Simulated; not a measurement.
Crystal: Ba2NF.

```xyz
4
Lattice="4.1082 0.0000 0.0000 0.0000 4.1082 0.0000 0.0000 0.0000 5.5988" Properties=species:S:1:pos:R:3 pbc="T T T"
Ba    2.0541    2.0541    2.7994
Ba    0.0000    0.0000    0.0000
F     2.0541    2.0541    0.0000
N     0.0000    0.0000    2.7994
```

The cell comes from a database or a generator and needn't be the stable form of this composition.

Base run:

```yaml
Program: an electronic-structure code
Functional: r2SCAN
Potentials_or_basis: built-in PAW
Cutoff: 500 eV
Density_cutoff: 2000 eV
k_mesh: 5 × 5 × 4
Occupations: fermi-dirac, width 0.05 eV
Spin: no spin polarisation
```

Its results: band gap on the k mesh none (metal or under the smearing width); pressure -2.0 GPa.

**Question.** After a change of settings the same cell gave: band gap on the k mesh none (metal or under the smearing width); pressure -5.6 GPa. Which change was it?
A. functional from r2SCAN to PBEsol; cutoff from 500 eV to 420 eV; density cutoff from 2000 eV to 1680 eV
B. functional from r2SCAN to BLYP; cutoff from 500 eV to 420 eV; density cutoff from 2000 eV to 1680 eV
C. spin from no spin polarisation to spin-orbit coupling, no magnetisation; potential files from those of the base run to others of the same set
D. functional from r2SCAN to LDA; cutoff from 500 eV to 420 eV; density cutoff from 2000 eV to 1680 eV

**Answer.** D.

Caveats: the PAW data sets come from PBE, with cores solved anew for the run's functional, which leaves a small shift of forces and pressure.

Not every run made on this cell is shown here.

Wall-clock times with 4 atoms in the input: PBEsol band structure, 4.3 s; LDA band structure, 4.3 s; BLYP band structure, 6.5 s; r2SCAN band structure, 9.6 s; r2SCAN band structure with spin-orbit coupling, 1.7 min. They ran on 2 threads of Arm Neoverse V2. The times give a sense of scale, and aren't a controlled comparison. The hosts were shared, so the times are rough. The program was a development build.
